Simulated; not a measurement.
# NbAs (I4_1md): a series of runs, part 2 of 2

The steps go on from the part before.

## 3. Relaxation of cell and atoms, PBEsol+D4

Contents of input.yaml:

```yaml
crystal:
  lattice:
    - [-1.72585, 1.72585, 5.84]
    - [1.72585, -1.72585, 5.84]
    - [1.72585, 1.72585, -5.84]
  atoms:
    - { symbol: Nb, position: [0.5, 0.0, 0.5] }
    - { symbol: Nb, position: [0.75, 0.75, 0.0] }
    - { symbol: As, position: [0.916, 0.416, 0.5] }
    - { symbol: As, position: [0.166, 0.166, 0.0] }
hamiltonian:
  xc: pbesol
  pseudopotentials: { kind: paw }
  dispersion: d4
kpoints:
  mp_grid: { grid: [11, 11, 11] }
scf:
  occupations: { method: fermi_dirac, width: 0.05 }
output:
  forces: true
  stress: true
  write_density: true
  write_potential: true
  elf: true
  volumetric_format: npy
relax:
  f_tol: 0.01
  max_steps: 40
  cell: { stress_tol: 0.05 }
```

Potentials or basis: built-in PAW.

Launch:

```console
> dft run input.yaml --threads 2 --pin off --max-ram 5632MiB --backend cpu --events-out ev --progress --plain --runs-dir out
```

The log of the run:

```text
Warning: RAYON_NUM_THREADS=2 ignored (pool sized by the plan → 2); use --threads N
basis.fft_grid_basis auto: the FFT boxes are laid along the combinations [[1, -1, 0], [0, 1, 0], [1, 0, 1]] of the cell's own vectors, 4.881, 6.330 and 3.452 Å long. The dense box has 36×45×24 points. Along the cell's own vectors, as sized, it would have 45×45×45, 2.34 times as many. Of the 8 symmetry operations that the crystal satisfies within crystal.symmetry.tolerance (time reversal apart; of a slab, those that keep its plane) the dense box along the cell's own vectors carries 8, and the one as laid loses 7 of those. basis.fft_grid_basis: typed keeps the cell's own vectors: state it where this run's energies or levels are differenced outside the engine with another run's, or held beside a run that keeps those vectors. Those combinations have planes normal to reciprocal vector 3, as the cell's own vectors have. Each planar average written beside output.write_density, output.write_potential has a row for each plane of the box: 24. The volumetric files lie along those combinations, not along the cell's own vectors: a cube or XSF file states them, and fields.json those of NumPy files.
Engine: dft, x86_64-unknown-linux-gnu
Pseudopotentials: kind: paw
Pseudopotential: Nb, paw, valence charge 13, recommended cutoff 420 eV (normal), Nb.paw
Pseudopotential: As, paw, valence charge 15, recommended cutoff 420 eV (normal), As.paw
Functional definition: PBEsol
  exchange = pbesol_x
  correlation = pbesol_c
Crystal: 4 atoms, lattice volume = 69.579 Å³
Basis set: ecut = 420 eV, 1371 PW (Γ), FFT grids on a1−a2, a2, a1+a3, exchange–correlation on 72×90×48 points (8 copies of the dense FFT grid, shifted against one another)
Bands: 34, of which v1, the nominal top of the filled ones, is band 28 counted from 1 (27 counted from 0)
Symmetry: 8 space group operations
Space group: I41md (ITA 109), of the structure as read, at distance tolerance 4.1e-5 Å
k-points: 126 of 1331 (time reversal used)
Non-local potential: Nb, projectors of the file, l = 0: 3, l = 1: 2, l = 2: 2, l = 3: 1
Non-local potential: As, projectors of the file, l = 0: 2, l = 1: 2, l = 2: 3, l = 3: 1
PAW form: soft (Blöchl's): semilocal exchange-correlation on the pseudo side does not see the compensation charge
PAW frozen core: Nb, regenerated for the run's functional, and the local potential with it (the file was generated under x = pbe(κ = 0.804, μ = 0.2195149727645171), c = pbe(β = 0.06672455060314922))
PAW frozen core: As, regenerated for the run's functional, and the local potential with it (the file was generated under x = pbe(κ = 0.804, μ = 0.2195149727645171), c = pbe(β = 0.06672455060314922))
PAW one-centre angular grid: Nb, 590 points (default); XC on 64 Gauss nodes
PAW one-centre angular grid: As, 590 points (default); XC on 64 Gauss nodes
Initial density: superposition of atomic densities (neutral atoms: chi_scale 0, normalization atom), corrected by the library's trained network
Initial wavefunctions: pseudopotential atomic-orbital guess
Functional: x = pbesol(κ = 0.804, μ = 0.12345679012345678), c = pbesol(β = 0.046)
SCF iter   1: F=—  HF=-18620.975509 eV  |F-HF|=—  |Δ(HF+E_count)|=         —  Δρ=8.27e-3  dr2=3.71e-2  ethr=1.77e-3  ⟨swp⟩=5.9  Hψ=17332  notcnv=0
preconditioner: auto → Kerker (q_TF=auto, 2.631 Å⁻¹)  [metal: Δε(μ)=0.023 eV  Ē_g=6.972 eV  σ=0.050 eV  W_gap=0.12  n_scr=24 (ndim 8)  ℏωp=19.9 eV  f_vac=0.000  D(μ)=0.70/eV (n_scr^D=2)]
SCF iter   2: F=—  HF=-18620.969778 eV  |F-HF|=—  |Δ(HF+E_count)|=   5.73e-3  Δρ=4.70e-3  dr2=1.17e-2  ethr=6.62e-5  ⟨swp⟩=1.2  Hψ=5340  notcnv=0
SCF iter   3: F=—  HF=-18620.968057 eV  |F-HF|=—  |Δ(HF+E_count)|=   1.72e-3  Δρ=6.40e-4  dr2=2.77e-4  ethr=2.08e-5  ⟨swp⟩=2.0  Hψ=5823  notcnv=0
SCF iter   4: F=—  HF=-18620.968025 eV  |F-HF|=—  |Δ(HF+E_count)|=   3.12e-5  Δρ=2.04e-4  dr2=3.21e-5  ethr=4.95e-7  ⟨swp⟩=2.0  Hψ=7410  notcnv=0
SCF iter   5: F=—  HF=-18620.968003 eV  |F-HF|=—  |Δ(HF+E_count)|=   2.22e-5  Δρ=7.80e-5  dr2=5.15e-6  ethr=5.72e-8  ⟨swp⟩=2.0  Hψ=7460  notcnv=0  defer=1
SCF iter   6: F=—  HF=-18620.968002 eV  |F-HF|=—  |Δ(HF+E_count)|=   1.53e-6  Δρ=1.91e-5  dr2=3.41e-7  ethr=9.20e-9  ⟨swp⟩=2.0  Hψ=7492  notcnv=0  defer=1
SCF iter   7: F=-18620.968002 eV  HF=-18620.968002 eV  |F-HF|=7.14e-9  |Δ(HF+E_count)|=   9.28e-8  Δρ=4.21e-6  dr2=1.44e-8  ethr=1.79e-10  ⟨swp⟩=7.2  Hψ=24994  notcnv=0
SCF 1 converged in 7 iterations: F = -18620.968002 eV  dr2 = 1.44e-8
relax step   1: F+E_penalty+E_count = -18620.96800162 eV  Δ(F+E_penalty+E_count) = +0.000e0 eV  max|allowed force component| = 2.879e-1 eV/Å  Δτ_max = 0.0000 Å  P = -4.540 GPa  Ω = 69.579 Å³  (7 SCF iters, dr2 threshold 1.00e-7 eV, accepted)
Crystal: 4 atoms, lattice volume = 65.568 Å³
[... 55 lines left out ...]
SCF converged after 6 iterations
Free energy (F): -18621.003473 eV
Harris-Foulkes:  -18621.003473 eV  (|F-HF|=3.64e-12)
Internal energy: -18620.997701 eV  (E = F + TS)
E sigma→0 (E₀):  -18621.000587 eV
Entropy (-TS):   -0.005772 eV (-1.443 meV/atom)
Fermi energy:    16.694615 eV
--- Per-component energies (eV) ---
  E_band       = -461.384686
  E_kinetic    = 1001.899616
  E_local      = -4254.695826  (includes V_loc(G=0)·N_el)
  E_nonlocal   = -1092.791818
  E_hartree    = 2115.163286
  E_xc         = -510.043337
  E_vxc        = -588.565967  (∫ρ·V_xc dr)
  E_paw        = -9623.139118  (= ΣΔE_a)
  E_vpaw       = 242.442699  (= ΣTr[D̂ρ^β])
  E_aug_tail   = 0.000023  (compensation charges beyond the density's cutoff)
  E_ewald      = -6258.661057
  E_disp       = -1.039745  (pairwise vdW)
  E_core_change = 2.310275  (= ΣΔE_core)
  E_smearing   = -0.005772  (= −TS)
  E_closure    = 0.000000  (closes the sum)
  Σ components = -18621.003473   (vs F -18621.003473, Δ=0.00e0)
--- Forces (eV/Å), atoms counted from 1 ---
  atom   1  Nb     0.00000000     0.00000000    -0.00008472
  atom   2  Nb    -0.00000000     0.00000000    -0.00008472
  atom   3  As     0.00000000     0.00000000     0.00008469
  atom   4  As    -0.00000000     0.00000000     0.00008469
  max |Σ_I F_I| component: 4.72e-8 eV/Å
--- Stress (GPa, compression-positive) ---
       -0.013187      -0.000000      -0.000000
       -0.000000      -0.013187       0.000000
       -0.000000       0.000000       0.002943
  P = ⅓ Tr σ = -0.0078 GPa (-0.078 kbar)
--- Band table (eV; the first three rows and the last of 126) ---
  k-point 0: bands = ["-38.2432", "-38.2093", "-18.8092", "-18.8092", "-18.7935", "-18.7891", "-18.7861", "-18.7844", "-18.7778", "-18.7775", "-18.7775", "-18.7743", "-14.5262", "-14.3919", "-14.3919", "-14.2367", "-14.2367", "-14.1670", "3.3039", "5.6869", "10.3911", "13.7904", "14.4398", "14.4398", "14.5628", "14.9665", "15.2960", "15.2960", "17.3997", "18.0136", "19.2650", "19.7741", "19.7741", "20.6249"]
  k-point 1: bands = ["-38.2404", "-38.2080", "-18.8099", "-18.8086", "-18.7927", "-18.7889", "-18.7877", "-18.7865", "-18.7779", "-18.7773", "-18.7755", "-18.7734", "-14.5163", "-14.4098", "-14.4056", "-14.2551", "-14.2490", "-14.1662", "3.5143", "5.7523", "10.5144", "13.3802", "14.2186", "14.3188", "14.3239", "14.8572", "15.3953", "15.5302", "17.1171", "17.6439", "19.2177", "19.4565", "20.0753", "20.4194"]
  k-point 2: bands = ["-38.2326", "-38.2045", "-18.8121", "-18.8068", "-18.7930", "-18.7908", "-18.7900", "-18.7877", "-18.7771", "-18.7767", "-18.7724", "-18.7711", "-14.5005", "-14.4560", "-14.4295", "-14.2996", "-14.2810", "-14.1689", "4.0799", "5.8823", "10.9372", "12.5232", "13.1798", "13.6874", "13.9298", "15.1100", "15.7693", "15.9178", "16.9231", "17.1197", "18.8433", "19.4335", "20.4950", "20.5929"]
  k-point 125: bands = ["-38.2256", "-38.2249", "-18.8114", "-18.8111", "-18.7901", "-18.7900", "-18.7865", "-18.7860", "-18.7767", "-18.7764", "-18.7752", "-18.7751", "-14.4280", "-14.3992", "-14.3489", "-14.3412", "-14.2404", "-14.2238", "4.3503", "4.3696", "12.5424", "12.6872", "13.6014", "13.9152", "14.0154", "14.4974", "15.6888", "16.2586", "17.4280", "18.2487", "18.5302", "18.7946", "19.9546", "20.1055"]
--- Relaxed structure (4 steps of the walk, 3 accepted, 1 SCFs on fresh bases) ---
  F+E_penalty+E_count = -18621.00347293 eV   max|allowed force component| = 8.471e-5 eV/Å   (the final SCF, on the basis selected at the relaxed cell)
  cell:  # Å, volume = 67.7053 Å³
    - [-1.7138557590121548, 1.7138557590121548, 5.76254335797407]
    - [1.7138557590121548, -1.7138557590121548, 5.76254335797407]
    - [1.7138557590121548, 1.7138557590121548, -5.76254335797407]
  atoms:
    - { symbol: Nb, position: [0.4986357499726662, -0.0013642500273338125, 0.5] }
    - { symbol: Nb, position: [0.7486357499726661, 0.7486357499726661, -3.036352498877257e-34] }
    - { symbol: As, position: [0.917364250027334, 0.4173642500273338, 0.5000000000000001] }
    - { symbol: As, position: [0.16736425002733382, 0.16736425002733382, 1.8429448908318458e-35] }
```

v_z.tsv:

```text
# z_ang	v_es[eV]	v_tot[eV]
# format = dft-planar-average/11
# xc	pbesol
# density_cutoff_ev	1680
# datasets	Nb=:simpson_from_first_knot:soft:shift=-741135	As=:simpson_from_first_knot:soft:shift=-1129921
# lattice	-1.713855759	1.713855759	5.762543358
# lattice	1.713855759	-1.713855759	5.762543358
# lattice	1.713855759	1.713855759	-5.762543358
# sites	4
# site	41	-0.000000000	1.713855759	-0.015723100
# site	41	-0.000000000	0.000000000	8.628091937
# site	33	-0.000000000	1.713855759	4.810159174
# site	33	0.000000000	-0.000000000	1.928887495
0.000000	9.264043e0	-2.898011e0
0.260480	9.240380e0	-2.909538e0
0.520960	9.137604e0	-2.985357e0
0.781440	8.922400e0	-3.172228e0
1.041920	8.636741e0	-3.430651e0
1.302400	8.390214e0	-3.653163e0
[... 16 lines left out ...]
5.730560	9.137604e0	-2.985357e0
5.991041	9.240380e0	-2.909538e0
```

Run time: 45 s. Hardware: 2 threads of Intel Xeon Platinum 8488C (Sapphire Rapids), shared host; peak memory 0.61 GiB.

Results:

```yaml
Free_energy: -18621.0035 eV
Relaxed_volume: 16.93 Å³/atom
Relaxed_cell: a = 6.252 Å, b = 6.252 Å, c = 6.252 Å, α = 148.18°, β = 148.18°, γ = 45.62°
Space_group_after_relaxing_to_0.05_Å: I4_1md (No. 109)
Energy_gained_by_relaxing: 8.9 meV/atom
Ionic_steps: 4
Pressure_after_relaxing: 0.0 GPa
Band_gap_on_the_k_mesh: 0.06 eV, indirect (least direct gap 0.10 eV)
```

Step by step:
| step | energy change (eV) | largest force (eV/Å) | volume (Å³) |
| --- | --- | --- | --- |
| 1 | 0.0000 | 0.2879 | 69.58 |
| 2 | -0.0357 | 0.0254 | 67.76 |
| 3 | -0.0358 | 0.0001 | 67.71 |
| 4 | -0.0355 | 0.0001 | 67.71 |

Final structure:
```xyz
4
Lattice="-1.7139 1.7139 5.7625 1.7139 -1.7139 5.7625 1.7139 1.7139 -5.7625" Properties=species:S:1:pos:R:3 pbc="T T T"
Nb    0.0000    1.7139   -0.0157
Nb    0.0000    0.0000    8.6281
As    0.0000    1.7139    4.8102
As    0.0000    0.0000    1.9289
```

Caveat: odd divisions of the mesh miss points on the zone boundary, where band edges often lie, so the gap on the mesh can be too wide; the plane-wave basis is chosen anew once the cell has moved, so the energies of steps on either side of that aren't comparable; the PAW data sets come from PBE, with cores solved anew for the run's functional, which leaves a small shift of forces and pressure.

## 4. Relaxation of cell and atoms, RPBE+D3(BJ)

Changes to input.yaml since step 3:

```diff
@@ -11,5 +11,5 @@
 hamiltonian:
-  xc: pbesol
+  xc: rpbe
   pseudopotentials: { kind: paw }
-  dispersion: d4
+  dispersion: d3bj
 kpoints:
@@ -21,6 +21,2 @@
   stress: true
-  write_density: true
-  write_potential: true
-  elf: true
-  volumetric_format: npy
 relax:
```

Launch:

```console
> dft run input.yaml --threads 2 --pin off --max-ram 5632MiB --backend cpu --events-out ev --progress --plain --runs-dir out
```

Run time: 46 s. Hardware: 2 threads of Intel Xeon Platinum 8488C (Sapphire Rapids), shared host; peak memory 0.6 GiB.

Results (log left out):

| Item | Value |
| --- | --- |
| Free energy | -18859.5301 eV |
| Relaxed volume | 14.59 Å³/atom |
| Relaxed cell | a = 5.777 Å, b = 5.777 Å, c = 5.777 Å, α = 146.54°, β = 146.54°, γ = 48.05° |
| Space group after relaxing (to 0.05 Å) | I4_1md (No. 109) |
| Energy gained by relaxing | 317.8 meV/atom |
| Ionic steps | 7 |
| Pressure after relaxing | 0.0 GPa |

The path:
```tsv
step	energy change (eV)	largest force (eV/Å)	volume (Å³)
1	0.0000	0.3322	69.58
2	-1.1537	0.0648	60.77
3	-1.2674	0.2564	58.00
4	-1.2731	0.0508	58.41
5	-1.2734	0.0075	58.38
6	-1.2734	0.0014	58.37
7	-1.2712	0.0013	58.37
```

Final structure:
```
CELL_PARAMETERS angstrom
-1.66303 1.66303 5.27635
1.66303 -1.66303 5.27635
1.66303 1.66303 -5.27635
ATOMIC_POSITIONS crystal
Nb 0.49563 0.99563 0.50000
Nb 0.74563 0.74563 0.00000
As 0.92037 0.42037 0.50000
As 0.17037 0.17037 0.00000
```

Caveat: the volume moved by over 15 %; the plane-wave basis is chosen anew once the cell has moved, so the energies of steps on either side of that aren't comparable; the volume moved by -16 % from the deposited cell, more than functionals usually miss; the PAW data sets come from PBE, with cores solved anew for the run's functional, which leaves a small shift of forces and pressure.

## 5. The runs side by side

| level | pressure (GPa) | relaxed volume (Å³/atom) |
| --- | --- | --- |
| PBEsol+D3(BJ) | 0.0 | 16.58 |
| PBEsol+D4 | 0.0 | 16.93 |
| RPBE+D3(BJ) | 0.0 | 14.59 |

Alike in all rows: task relaxation of cell and atoms; potentials or basis built-in PAW; no spin polarisation; cell relaxed; k mesh 11 × 11 × 11; cutoff (eV) 420; smearing fermi-dirac 0.05 eV.

Caveats: the plane-wave basis is chosen anew once the cell has moved, so the energies of steps on either side of that aren't comparable; the PAW data sets come from PBE, with cores solved anew for the run's functional, which leaves a small shift of forces and pressure; odd divisions of the mesh miss points on the zone boundary, where band edges often lie, so the gap on the mesh can be too wide (some runs); the volume moved by over 15 % (some runs); the volume moved by -16 % from the deposited cell, more than functionals usually miss (some runs).

Total energies depend on the potentials used, so only differences within one code and one set of settings carry meaning.
